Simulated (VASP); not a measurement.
A run of VASP 6.6.1:

The input INCAR:

```
ALGO = Normal
EDIFF = 1E-6
EDIFFG = -0.01
ENCUT = 600
GGA = PS
IBRION = 2
ISIF = 3
ISMEAR = 1
KPAR = 4
LASPH = T
LCHARG = F
LREAL = F
LWAVE = F
NELM = 80
NSW = 90
PREC = Accurate
SIGMA = 0.1
```

KPOINTS

```
k-points
0
Gamma
  8 12 6
```

POSCAR

```
PW
1.0
    5.7170000000      0.0000000000      0.0000000000
    0.0000000000      3.2380000000      0.0000000000
    0.0000000000      0.0000000000      6.2190000000
P W
4 4
Direct
    0.8000000000      0.7500000000      0.6200000000
    0.2000000000      0.2500000000      0.3800000000
    0.7000000000      0.2500000000      0.1200000000
    0.3000000000      0.7500000000      0.8800000000
    0.0000000000      0.7500000000      0.1750000000
    0.0000000000      0.2500000000      0.8250000000
    0.5000000000      0.2500000000      0.6750000000
    0.5000000000      0.7500000000      0.3250000000
```

Potentials or basis: VASP PAW PBE potentials, release 64 (P, W_sv).

The run is started by

```sh
$ cat potpaw_PBE.64/P/POTCAR potpaw_PBE.64/W_sv/POTCAR > POTCAR
$ mpirun -np 4 vasp_std > vasp.out
```

Hardware: 4 MPI ranks on Intel(R) Xeon(R) 6975P-C (Granite Rapids), on a shared host.

Problem. Estimate the wall time of this run.

Solution. It took 20 min on 4 MPI ranks on Intel(R) Xeon(R) 6975P-C (Granite Rapids), on a shared host, peak memory 0.74 GiB a rank. Counts: scf iterations 148, k points 140, ion steps 19.
